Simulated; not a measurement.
CdO2: the effect of functional

The system is CdO2.

```xyz
3
Lattice="3.4292 0.0000 0.0000 -1.7146 2.9698 0.0000 0.0000 0.0000 4.0920" Properties=species:S:1:pos:R:3 pbc="T T T"
Cd    0.0000    0.0000    0.0000
O     0.0000    1.9799    0.9993
O     1.7146    0.9899    3.0927
```

The cell comes from a database or a generator and needn't be the stable form of this composition.

The cell isn't the ideal one: volume scaled by 0.96.

Alike in all runs:

```yaml
Program: an electronic-structure code
Task: single point
Potentials_or_basis: all-electron LAPW, scalar-relativistic
Basis_error_allowed: 0.002 eV/atom
k_mesh: 9 × 9 × 7
Occupations: fermi-dirac, width 0.05 eV
Spin: no spin polarisation
```

```tsv
functional	cutoff	pressure (GPa)	largest force (eV/Å)
LDA	320 eV (chosen from the basis error)	-12.4	0.29
PBEsol	320 eV (chosen from the basis error)	?	?
r2SCAN	321 eV (chosen from the basis error)	-6.9	0.04
```

Q: What does the run with functional PBEsol give?

A: Pressure -7.8 GPa; largest force 0.10 eV/Å.

Wall times with 3 atoms in the input: LDA single point, 9.6 s; PBEsol single point, 10 s; r2SCAN single point, 16 s. They ran on 2 threads of Intel Xeon Platinum 8488C (Sapphire Rapids). The times give a sense of scale, and aren't a controlled comparison. The hosts were shared with other jobs. The program was a development build.
